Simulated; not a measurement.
Input file:

```yaml
crystal:
  lattice:
    - [1.6439881806, 0.9491570186, 4.7620539288]
    - [-1.6439881806, 0.9491570186, 4.7620539288]
    - [0.0, -1.8983140372, 4.7620539288]
  atoms:
    - { symbol: Li, position: [0.005259, 0.005259, 0.005259] }
    - { symbol: C, position: [0.497462, 0.497462, 0.497462] }
    - { symbol: "N", position: [0.41396, 0.41396, 0.41396] }
    - { symbol: O, position: [0.5531850339, 0.6356673787, 0.5606594013] }
basis:
  ecutwfc: 420
kpoints:
  mp_grid: { grid: [9, 9, 9] }
hamiltonian:
  xc: pbesol
scf:
  occupations: { method: gaussian, width: 0.02 }
output:
  forces: true
  stress: true
  eigenvalues: true
```

Run as
```bash
dft run input.yaml --threads 1 --pin off --max-ram 1331MiB --backend cpu --events-out ev --progress --plain --runs-dir out
```

Level of theory: DFT PBEsol, scalar-relativistic, plane waves, PAW.

Part of what the program printed, abridged:

```
Pseudopotentials: kind: paw
Pseudopotential: Li, paw, valence charge 3, recommended cutoff 420 eV (normal)
Pseudopotential: C, paw, valence charge 4, recommended cutoff 420 eV (normal)
Pseudopotential: N, paw, valence charge 5, recommended cutoff 420 eV (normal)
Pseudopotential: O, paw, valence charge 6, recommended cutoff 420 eV (normal)
Functional definition: PBEsol
Crystal: 4 atoms, lattice volume = 44.584 Å³
Basis set: ecut = 420 eV, 885 PW (Γ), FFT grids on a1−a3, a2−a3, a3, exchange–correlation on 48×48×72 points (8 copies of the dense FFT grid, shifted against one another)
Bands: 13, of which v1, the nominal top of the filled ones, is band 9 counted from 1 (8 counted from 0)
Symmetry: 1 space group operations
Space group: P1 (ITA 1), of the structure as read, at distance tolerance 3.5e-5 Å
k-points: 365 of 729 (time reversal used)
Initial density: superposition of atomic densities (neutral atoms: chi_scale 0, normalization atom), corrected by the library's trained network
Initial wavefunctions: pseudopotential atomic-orbital guess
Functional: x = pbesol(κ = 0.804, μ = 0.12345679), c = pbesol(β = 0.046)
SCF iter   1: F=—  HF=-1390.399821 eV  |F-HF|=—  |Δ(HF+E_count)|=         —  Δρ=8.58e-3  dr2=2.97e-2  ethr=1.77e-3  ⟨swp⟩=6.1  Hψ=27206  notcnv=0
SCF iter   2: F=—  HF=-1390.393428 eV  |F-HF|=—  |Δ(HF+E_count)|=   6.39e-3  Δρ=3.89e-3  dr2=7.12e-3  ethr=1.65e-4  ⟨swp⟩=2.0  Hψ=11680  notcnv=0
SCF iter   3: F=—  HF=-1390.392466 eV  |F-HF|=—  |Δ(HF+E_count)|=   9.62e-4  Δρ=1.71e-3  dr2=1.67e-3  ethr=3.96e-5  ⟨swp⟩=2.0  Hψ=8763  notcnv=0
SCF iter   4: F=—  HF=-1390.392292 eV  |F-HF|=—  |Δ(HF+E_count)|=   1.74e-4  Δρ=5.49e-4  dr2=1.05e-4  ethr=9.29e-6  ⟨swp⟩=2.0  Hψ=5511  notcnv=0
SCF iter   5: F=—  HF=-1390.392362 eV  |F-HF|=—  |Δ(HF+E_count)|=   7.08e-5  Δρ=2.73e-4  dr2=2.36e-5  ethr=5.81e-7  ⟨swp⟩=2.0  Hψ=7694  notcnv=0
SCF iter   6: F=—  HF=-1390.392385 eV  |F-HF|=—  |Δ(HF+E_count)|=   2.24e-5  Δρ=5.64e-5  dr2=5.19e-7  ethr=1.31e-7  ⟨swp⟩=2.8  Hψ=8478  notcnv=0
SCF iter   7: F=-1390.392388 eV  HF=-1390.392388 eV  |F-HF|=2.05e-8  |Δ(HF+E_count)|=   2.74e-6  Δρ=9.89e-6  dr2=2.26e-8  ethr=5.56e-10  ⟨swp⟩=6.1  Hψ=22731  notcnv=0
SCF 1 converged in 7 iterations: F = -1390.392388 eV  dr2 = 2.26e-8
SCF converged after 7 iterations
Free energy (F): -1390.392388 eV
Harris-Foulkes:  -1390.392388 eV  (|F-HF|=2.05e-8)
Internal energy: -1390.392388 eV  (E = F + TS)
E sigma→0 (E₀):  -1390.392388 eV
Fermi energy:    3.901409 eV
--- Per-component energies (eV) ---
  E_band       = -172.149481
  E_kinetic    = 413.235782
  E_local      = -988.971010  (includes V_loc(G=0)·N_el)
  E_nonlocal   = 90.454105
  E_hartree    = 312.678740
  E_xc         = -187.489821
  E_vxc        = -238.110189  (∫ρ·V_xc dr)
  E_paw        = -390.375292  (= ΣΔE_a)
  E_vpaw       = -74.117900  (= ΣTr[D̂ρ^β])
  E_aug_tail   = 0.002569  (compensation charges beyond the density's cutoff)
  E_ewald      = -640.011947
  E_core_change = 0.084487  (= ΣΔE_core)
  E_smearing   =  0.000000  (= −TS)
--- Forces (eV/Å), atoms counted from 1 ---
  atom   1  Li    -0.00907774     0.00109930     0.06304570
  atom   2  C     -0.85352717     0.39993644     0.70626553
  atom   3  N      0.36413279    -0.17099622     0.15863513
  atom   4  O      0.49849079    -0.23005048    -0.92800642
--- Stress (GPa, compression-positive) ---
       -1.323704      -0.283107       0.081476
       -0.283107      -1.515122      -0.041826
        0.081464      -0.041821      -5.598380
  P = ⅓ Tr σ = -2.8124 GPa (-28.124 kbar)
--- Band table (eV; the first three rows and the last of 365) ---
  k-point 0: bands = ["-40.9803", "-19.1801", "-14.5703", "-5.6548", "-2.2053", "-2.1482", "-1.7121", "1.4439", "1.4754", "6.1634", "9.3242", "9.6021", "10.9411"]
  k-point 1: bands = ["-40.9795", "-19.1565", "-14.5388", "-5.6107", "-2.4514", "-2.1983", "-1.6953", "1.2379", "1.3872", "6.5523", "9.0863", "9.5636", "11.3019"]
  k-point 2: bands = ["-40.9774", "-19.0960", "-14.4568", "-5.4949", "-3.0339", "-2.2956", "-1.6643", "0.7358", "1.2210", "7.4116", "8.4775", "9.5740", "12.1988"]
  k-point 364: bands = ["-40.9735", "-18.9780", "-14.2991", "-5.2184", "-3.9970", "-2.4821", "-1.7239", "0.0576", "0.9655", "7.1405", "8.6772", "9.9592", "13.0326"]
```

The run converged.

Cost: the PBEsol single point behind this (4 atoms in its input) took 15 s (wall time) on one thread (processor not recorded). The program was a development build.
